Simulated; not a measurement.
# SiO2 (Cristobalite) (P4_12_12): relaxation of cell and atoms with PBE

Aim: the relaxation of cell and atoms of SiO2 (Cristobalite) with PBE.

Program: an electronic-structure code. These are calculated values, not measurements. Logs are shortened: lines on timing, memory, paths and dates and some standing lists are left out, and cuts for length are marked.

### 1 The structure

The structure is tetragonal, space group P4_12_12 (No. 92). Conventional cell: a = 4.982 Å, b = 4.982 Å, c = 6.963 Å, α = 90.00°, β = 90.00°, γ = 90.00°. Si (site symmetry 2) has 4 O at 1.60 to 1.61 Å as nearest neighbours. O (site symmetry 1) has 2 Si at 1.60 to 1.61 Å as nearest neighbours.

### 2 Relaxation of cell and atoms, PBE, target pressure 30 GPa, at which the enthalpy is minimised

The input, input.yaml:

```yaml
crystal:
  lattice:
    - [4.982, 0.0, 0.0]
    - [0.0, 4.982, 0.0]
    - [0.0, 0.0, 6.963]
  atoms:
    - { symbol: Si, position: [0.79897, 0.20103, 0.75] }
    - { symbol: Si, position: [0.70103, 0.70103, 0.5] }
    - { symbol: Si, position: [0.20103, 0.79897, 0.25] }
    - { symbol: Si, position: [0.29897, 0.29897, 0.0] }
    - { symbol: O, position: [0.10347, 0.23989, 0.82187] }
    - { symbol: O, position: [0.26011, 0.60347, 0.07187] }
    - { symbol: O, position: [0.89653, 0.76011, 0.32187] }
    - { symbol: O, position: [0.73989, 0.39653, 0.57187] }
    - { symbol: O, position: [0.60347, 0.26011, 0.92813] }
    - { symbol: O, position: [0.76011, 0.89653, 0.67813] }
    - { symbol: O, position: [0.39653, 0.73989, 0.42813] }
    - { symbol: O, position: [0.23989, 0.10347, 0.17813] }
hamiltonian:
  xc: pbe
  pseudopotentials: { kind: paw }
kpoints:
  mp_grid: { grid: [5, 5, 3] }
scf:
  occupations: { method: fermi_dirac, width: 0.05 }
output:
  forces: true
  stress: true
  eigenvalues: true
relax:
  f_tol: 0.01
  max_steps: 40
  cell: { stress_tol: 0.05, p_target: 30.0 }
```

Potentials or basis: built-in PAW.

The run is started by

```
> dft run input.yaml --threads 4 --pin off --max-ram 11264MiB --backend cpu --events-out ev --progress --plain --runs-dir out
```

What it wrote:

```text
Warning: RAYON_NUM_THREADS=4 ignored (pool sized by the plan → 4); use --threads N
Engine: dft, aarch64-unknown-linux-gnu
Pseudopotentials: kind: paw
Pseudopotential: Si, paw, valence charge 4, recommended cutoff 420 eV (normal), Si.paw
Pseudopotential: O, paw, valence charge 6, recommended cutoff 420 eV (normal), O.paw
Functional definition: PBE
  parameter kappa = 0.804
  parameter beta = 0.06672455060314922
  exchange = pbe_x(kappa = kappa, mu = beta*pi^2/3)
  correlation = pbe_c(beta = beta)
Crystal: 12 atoms, lattice volume = 172.824 Å³
Basis set: ecut = 420 eV, 3387 PW (Γ), exchange–correlation on 72×72×96 points (8 copies of the dense FFT grid, shifted against one another)
Bands: 44, of which v1, the nominal top of the filled ones, is band 32 counted from 1 (31 counted from 0)
Symmetry: 8 space group operations
Space group: P41212 (ITA 92), of the structure as read, at distance tolerance 5.6e-5 Å
k-points: 12 of 75 (time reversal used)
Non-local potential: Si, projectors of the file, l = 0: 2, l = 1: 2, l = 2: 2
Non-local potential: O, projectors of the file, l = 0: 2, l = 1: 2, l = 2: 1
PAW form: soft (Blöchl's): semilocal exchange-correlation on the pseudo side does not see the compensation charge
PAW one-centre angular grid: Si, 110 points (default); XC on 64 Gauss nodes
PAW one-centre angular grid: O, 110 points (default); XC on 64 Gauss nodes
Initial density: superposition of atomic densities (neutral atoms: chi_scale 0, normalization atom), corrected by the library's trained network
Initial wavefunctions: pseudopotential atomic-orbital guess
Functional: x = pbe(κ = 0.804, μ = 0.2195149727645171), c = pbe(β = 0.06672455060314922)
SCF iter   1: F=—  HF=-7096.245465 eV  |F-HF|=—  |Δ(HF+E_count)|=         —  Δρ=9.91e-4  dr2=4.92e-4  ethr=1.77e-3  ⟨swp⟩=6.7  Hψ=2786  notcnv=0  defer=30
preconditioner: auto → Resta (q_TF=auto, 2.312 Å⁻¹)  ε∞=2.8  [insulator: Δε(μ)=5.756 eV  Ē_g=16.802 eV  σ=0.050 eV  W_gap=1.00  n_scr=36 (ndim 8)  ℏωp=22.6 eV  f_vac=0.232  D(μ)=0.00/eV (n_scr^D=0)  ε∞_Penn≈2.8]
SCF iter   2: F=—  HF=-7096.248453 eV  |F-HF|=—  |Δ(HF+E_count)|=   2.99e-3  Δρ=5.22e-4  dr2=1.37e-4  ethr=7.69e-7  ⟨swp⟩=2.7  Hψ=1037  notcnv=0  defer=37
SCF iter   3: F=—  HF=-7096.249345 eV  |F-HF|=—  |Δ(HF+E_count)|=   8.92e-4  Δρ=2.11e-4  dr2=4.16e-5  ethr=2.15e-7  ⟨swp⟩=2.0  Hψ=850  notcnv=0  defer=37
SCF iter   4: F=—  HF=-7096.249934 eV  |F-HF|=—  |Δ(HF+E_count)|=   5.89e-4  Δρ=4.12e-5  dr2=1.71e-6  ethr=6.50e-8  ⟨swp⟩=2.0  Hψ=744  notcnv=0  defer=37
SCF iter   5: F=—  HF=-7096.249937 eV  |F-HF|=—  |Δ(HF+E_count)|=   2.13e-6  Δρ=1.40e-5  dr2=2.06e-7  ethr=2.67e-9  ⟨swp⟩=2.2  Hψ=844  notcnv=0  defer=37
SCF iter   6: F=-7096.249937 eV  HF=-7096.249937 eV  |F-HF|=6.37e-9  |Δ(HF+E_count)|=   4.98e-7  Δρ=1.45e-6  dr2=3.17e-9  ethr=1.56e-10  ⟨swp⟩=11.8  Hψ=2607  notcnv=0
SCF 1 converged in 6 iterations: F = -7096.249937 eV  dr2 = 3.17e-9
relax step   1: F+E_penalty+E_count = -7096.24993713 eV  Δ(F+E_penalty+E_count) = +0.000e0 eV  max|allowed force component| = 3.904e-1 eV/Å  Δτ_max = 0.0000 Å  P = +6.293 GPa  Ω = 172.824 Å³  (6 SCF iters, dr2 threshold 1.00e-7 eV, accepted)
Crystal: 12 atoms, lattice volume = 153.416 Å³
Basis set: ecut = 420 eV, 2963 PW (Γ), exchange–correlation on 72×72×96 points (8 copies of the dense FFT grid, shifted against one another)
Initial density: handed on by an earlier stage of this run
Initial wavefunctions: those handed on with the density
[... 120 lines left out ...]
SCF iter   4: F=-7092.621914 eV  HF=-7092.621914 eV  |F-HF|=1.23e-9  |Δ(HF+E_count)|=   7.90e-9  Δρ=1.52e-6  dr2=1.99e-9  ethr=1.30e-11  ⟨swp⟩=5.4  Hψ=1922  notcnv=0
SCF 12 converged in 4 iterations: F = -7092.621914 eV  dr2 = 1.99e-9
relax step  12: F+E_penalty+E_count = -7092.62191405 eV  Δ(F+E_penalty+E_count) = -3.395e-3 eV  max|allowed force component| = 2.890e-4 eV/Å  Δτ_max = 0.0002 Å  P = +30.002 GPa  Ω = 110.244 Å³  energy of the carried Pulay correction = +2.535e-3 eV  (4 SCF iters, dr2 threshold 8.30e-9 eV, accepted)
iter 1 solved again at ethr=2.93e-7 eV; its pass at ethr=3.10e-3 eV (dr2=1.88e-4 eV) is discarded
SCF iter   1: F=—  HF=-7092.619292 eV  |F-HF|=—  |Δ(HF+E_count)|=         —  Δρ=5.37e-5  dr2=4.52e-7  ethr=2.93e-7  ⟨swp⟩=3.0  Hψ=4056  notcnv=0
SCF iter   2: F=—  HF=-7092.618928 eV  |F-HF|=—  |Δ(HF+E_count)|=   3.64e-4  Δρ=2.61e-5  dr2=1.10e-7  ethr=7.06e-10  ⟨swp⟩=2.3  Hψ=938  notcnv=0
SCF iter   3: F=—  HF=-7092.618928 eV  |F-HF|=—  |Δ(HF+E_count)|=   1.98e-7  Δρ=7.41e-6  dr2=7.71e-9  ethr=1.71e-10  ⟨swp⟩=2.1  Hψ=913  notcnv=0
SCF iter   4: F=-7092.618928 eV  HF=-7092.618928 eV  |F-HF|=1.46e-10  |Δ(HF+E_count)|=   1.72e-8  Δρ=4.89e-7  dr2=1.11e-10  ethr=1.00e-12  ⟨swp⟩=5.2  Hψ=2410  notcnv=0
SCF 13 converged in 4 iterations: F = -7092.618928 eV  dr2 = 1.11e-10
relax step  13: F+E_penalty+E_count = -7092.61892829 eV  Δ(F+E_penalty+E_count) = +2.986e-3 eV  max|allowed force component| = 2.212e-4 eV/Å  Δτ_max = 0.0000 Å  P = +29.964 GPa  Ω = 110.244 Å³  stress off target by 4.16e-2 GPa  SCF on the basis re-selected at this cell (its energy is not comparable with the rows above)  (4 SCF iters)
basis re-selected at this cell: Δ(F+E_penalty+E_count) = +2.986e-3 eV, ΔP = -0.038 GPa vs the last step (what re-selecting the basis moved, of the pressure what is left beyond the Pulay correction that the steps carried, after the strain that the cell walked since its last selection, with what the two solves' SCF thresholds leave and, on support functions, any second-order correction that the steps lacked; it is no measure of the basis error at this ecutwfc). This SCF's stress stands 4.16e-2 GPa from its target on what of the cell is left free (relax.cell.stress_tol is 5.00e-2 GPa) and its largest allowed force component is 2.21e-4 eV/Å (relax.f_tol is 1.00e-2 eV/Å): within both
SCF converged after 4 iterations
Free energy (F): -7092.618928 eV
Harris-Foulkes:  -7092.618928 eV  (|F-HF|=1.46e-10)
Internal energy: -7092.618928 eV  (E = F + TS)
E sigma→0 (E₀):  -7092.618928 eV
Fermi energy:    9.755072 eV
--- Per-component energies (eV) ---
  E_band       = -41.146515
  E_kinetic    = 1633.328616
  E_local      = -2944.010327  (includes V_loc(G=0)·N_el)
  E_nonlocal   = 486.094336
  E_hartree    = 1025.634109
  E_xc         = -825.966236
  E_vxc        = -960.355735  (∫ρ·V_xc dr)
  E_paw        = -3326.029427  (= ΣΔE_a)
  E_vpaw       = -307.491962  (= ΣTr[D̂ρ^β])
  E_aug_tail   = 0.020588  (compensation charges beyond the density's cutoff)
  E_ewald      = -3141.690586
  E_smearing   = -0.000000  (= −TS)
  E_closure    = -0.000000  (closes the sum)
  Σ components = -7092.618928   (vs F -7092.618928, Δ=0.00e0)
--- Forces (eV/Å), atoms counted from 1 ---
  atom   1  Si     0.00011956    -0.00011956     0.00000000
  atom   2  Si    -0.00011956    -0.00011956    -0.00000000
  atom   3  Si    -0.00011956     0.00011956    -0.00000000
  atom   4  Si     0.00011956     0.00011956     0.00000000
  atom   5  O      0.00011133     0.00006565    -0.00022118
  atom   6  O     -0.00006565     0.00011133    -0.00022118
  atom   7  O     -0.00011133    -0.00006565    -0.00022118
  atom   8  O      0.00006565    -0.00011133    -0.00022118
  atom   9  O      0.00011133    -0.00006565     0.00022118
  atom  10  O     -0.00006565    -0.00011133     0.00022118
  atom  11  O     -0.00011133     0.00006565     0.00022118
  atom  12  O      0.00006565     0.00011133     0.00022118
  max |Σ_I F_I| component: 7.37e-18 eV/Å
--- Stress (GPa, compression-positive) ---
       29.958415       0.000000       0.000000
        0.000000      29.958415       0.000000
        0.000000       0.000000      29.973797
  P = ⅓ Tr σ = 29.9635 GPa (299.635 kbar)
--- Band table (eV; the first three rows and the last of 12) ---
  k-point 0: bands = ["-14.0301", "-12.4539", "-12.4539", "-11.2418", "-11.2418", "-11.2033", "-11.0678", "-10.7347", "-2.5437", "-0.3363", "-0.3363", "-0.0987", "0.6306", "0.6306", "1.4909", "1.5061", "2.2672", "2.6351", "2.6351", "3.5032", "4.0823", "4.5172", "4.5172", "4.7729", "4.8048", "5.0492", "5.2151", "5.2151", "5.6998", "5.6998", "5.7490", "6.7840", "12.7234", "14.9652", "15.4651", "15.4651", "16.1710", "16.5959", "16.5959", "19.0087", "19.2900", "19.2900", "19.4539", "19.6591"]
  k-point 1: bands = ["-13.8057", "-13.2058", "-11.8230", "-11.3847", "-11.2724", "-11.1470", "-11.0064", "-10.7940", "-2.2015", "-1.3349", "0.0189", "0.1444", "0.4899", "0.9821", "1.2980", "1.6257", "2.7451", "2.8044", "2.9040", "3.2291", "4.0931", "4.2434", "4.2817", "4.6481", "4.8255", "4.9030", "5.2713", "5.3489", "5.5114", "5.5520", "5.6531", "6.4483", "13.4928", "14.5320", "15.1394", "15.9120", "16.8591", "16.9482", "17.3834", "18.7788", "19.0602", "19.1652", "19.4714", "19.4937"]
  k-point 2: bands = ["-13.8756", "-12.5381", "-12.3315", "-11.4222", "-11.2538", "-11.1945", "-11.1296", "-10.8123", "-2.3285", "-0.5719", "-0.2260", "0.1622", "0.3590", "0.7497", "1.3187", "1.5315", "2.1660", "2.5758", "2.8232", "3.6946", "4.1311", "4.4628", "4.7389", "4.7735", "4.9260", "4.9827", "5.1386", "5.1491", "5.5352", "5.6950", "5.7614", "6.5636", "13.3395", "15.1300", "15.6503", "15.8033", "16.1231", "16.6583", "16.9447", "18.2349", "18.3643", "18.8702", "19.0218", "19.4472"]
  k-point 11: bands = ["-12.7797", "-12.5487", "-12.1921", "-11.9893", "-11.5080", "-11.4337", "-11.3642", "-11.3159", "-1.2271", "-1.0706", "-0.5685", "-0.4875", "1.4228", "1.5124", "1.7681", "1.8764", "2.1851", "2.3448", "2.8500", "3.0668", "3.6987", "3.9279", "4.3766", "4.5697", "5.0243", "5.0831", "5.1197", "5.2471", "5.9565", "5.9941", "6.0977", "6.1171", "14.8970", "15.1520", "15.4078", "15.7737", "16.4058", "16.5671", "16.9777", "17.3380", "18.2395", "18.3706", "18.5669", "18.8963"]
--- Relaxed structure (11 steps of the walk, 11 accepted, 2 SCFs on fresh bases) ---
  F+E_penalty+E_count = -7092.61892829 eV   max|allowed force component| = 2.212e-4 eV/Å   (the final SCF, on the basis selected at the relaxed cell)
  cell:  # Å, volume = 110.2436 Å³
    - [4.374258112654878, 1.5503107949762643e-33, 4.072642534732684e-17]
    - [1.7225675499736268e-34, 4.374258112654878, -1.240273290490394e-32]
    - [5.692053386058547e-17, -1.3482409070787642e-32, 5.761620828724553]
  atoms:
    - { symbol: Si, position: [0.8578669972439342, 0.14213300275606577, 0.7499999999999999] }
    - { symbol: Si, position: [0.6421330027560658, 0.6421330027560658, 0.49999999999999994] }
    - { symbol: Si, position: [0.14213300275606577, 0.8578669972439342, 0.24999999999999997] }
    - { symbol: Si, position: [0.3578669972439341, 0.3578669972439341, -1.9984101883268314e-20] }
    - { symbol: O, position: [0.21548328397147923, 0.21878407491754712, 0.7646161768464073] }
    - { symbol: O, position: [0.28121592508245286, 0.715483283971479, 0.014616176846407331] }
    - { symbol: O, position: [0.7845167160285208, 0.7812159250824526, 0.26461617684640726] }
    - { symbol: O, position: [0.7187840749175473, 0.28451671602852074, 0.5146161768464074] }
    - { symbol: O, position: [0.7154832839714791, 0.28121592508245286, 0.9853838231535925] }
    - { symbol: O, position: [0.7812159250824526, 0.7845167160285208, 0.7353838231535926] }
    - { symbol: O, position: [0.28451671602852074, 0.7187840749175473, 0.4853838231535925] }
    - { symbol: O, position: [0.21878407491754712, 0.21548328397147923, 0.23538382315359266] }
```

It took 36 s on 4 threads of Arm Neoverse V1, shared host; peak memory 0.48 GiB.

What came out:

```yaml
Free_energy: -7092.6189 eV
Relaxed_volume: 9.19 Å³/atom
Relaxed_cell: a = 4.374 Å, b = 4.374 Å, c = 5.762 Å, α = 90.00°, β = 90.00°, γ = 90.00°
Space_group_after_relaxing_to_0.05_Å: P4_12_12 (No. 92)
Energy_change_on_relaxing_the_enthalpy_is_what_falls: +302.6 meV/atom
Ionic_steps: 13
Pressure_after_relaxing: 30.0 GPa
Band_gap_on_the_k_mesh: 5.94 eV, direct
```

Step by step:
```csv
step,energy change (eV),largest force (eV/Å),volume (Å³)
1,0.0000,0.4092,172.82
2,0.7597,1.2285,153.42
3,1.5043,1.5586,136.50
4,2.0645,0.9621,122.56
5,3.7010,0.1928,109.75
6,3.4742,0.0378,110.87
7,3.4769,0.0425,110.85
8,3.4884,0.0079,110.79
9,3.4958,0.0009,110.75
10,3.5375,0.0008,110.75
11,3.6314,0.0027,110.23
12,3.6280,0.0003,110.24
13,3.6310,0.0003,110.24
```

Final structure:
```xyz
12
Lattice="4.3743 0.0000 0.0000 0.0000 4.3743 0.0000 0.0000 0.0000 5.7616" Properties=species:S:1:pos:R:3 pbc="T T T"
Si    3.7525    0.6217    4.3212
Si    2.8089    2.8089    2.8808
Si    0.6217    3.7525    1.4404
Si    1.5654    1.5654    0.0000
O     0.9426    0.9570    4.4054
O     1.2301    3.1297    0.0842
O     3.4317    3.4172    1.5246
O     3.1441    1.2445    2.9650
O     3.1297    1.2301    5.6774
O     3.4172    3.4317    4.2370
O     1.2445    3.1441    2.7966
O     0.9570    0.9426    1.3562
```

Levels at points of the mesh, in eV from the valence-band top:
```
           k point  band 29  band 30  band 31  band 32  band 33  band 34  band 35  band 36
(0.00, 0.00, 0.00)    -1.08    -1.08    -1.04     0.00     5.94     8.18     8.68     8.68
```

Caveat: the volume moved by over 15 %; odd divisions of the mesh miss points on the zone boundary, where band edges often lie, so the gap on the mesh can be too wide; the plane-wave basis is chosen anew once the cell has moved, so the energies of steps on either side of that aren't comparable; the pressure holds a Pulay correction of +0.8 GPa for the finite cutoff. Expect the measured gap to be larger: semilocal functionals such as PBE lack the derivative discontinuity.
